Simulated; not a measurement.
**Is this MnGa₄ structure stable?**

It was relaxed at this level from a Materials Project cell.

Computed with DFT PBE, scalar-relativistic, plane waves, PAW. Settings of the last relaxation (5-atom cell): 420 eV, 10×10×10 k points, Gaussian smearing of 0.10 eV, collinear spin.

```xyz
5
Lattice="-2.7981 2.7981 2.7981 2.7981 -2.7981 2.7981 2.7981 2.7981 -2.7981" Properties=species:S:1:pos:R:3 pbc="T T T"
Mn    0.0000    0.0000    0.0000
Ga    1.3991    1.3991   -1.3991
Ga    1.3991   -1.3991    1.3991
Ga   -1.3991    1.3991    1.3991
Ga    1.3991    1.3991    1.3991
```

Formation energies are uncorrected and refer to the elements' standard structures at the same level.

**Question.** These tests were run: energy against the elements; phonons at Γ; elastic tensor. What do they show?

**Answer.**

| test | result |
| --- | --- |
| energy against the elements | −0.16 eV/atom |
| phonons at Γ | lowest optical mode 52 cm⁻¹ |
| elastic tensor | least eigenvalue 66 GPa |

It fails none of these tests. Competing phases weren't compared here. Phonons away from Γ weren't computed.

Another magnetic order may lie lower. The run for the phonons used a 10×10×10 k mesh and Gaussian smearing of 0.20 eV. The run for the elastic tensor used a 10×10×10 k mesh and Gaussian smearing of 0.20 eV. The cell carries site moments Mn 0.7 μB.

Wall times, where recorded: PBE single point (5 atoms), 2.6 s; PBE cell relaxation (5 atoms), 32 s; PBE elastic-constant run (5 atoms), 94 s; PBE phonon run, 5.8 min. They ran on one thread of AMD EPYC 9R45 (Zen 5). The times give a sense of scale, and aren't a controlled comparison. The hosts were shared, so the times are rough. The program was a development build.
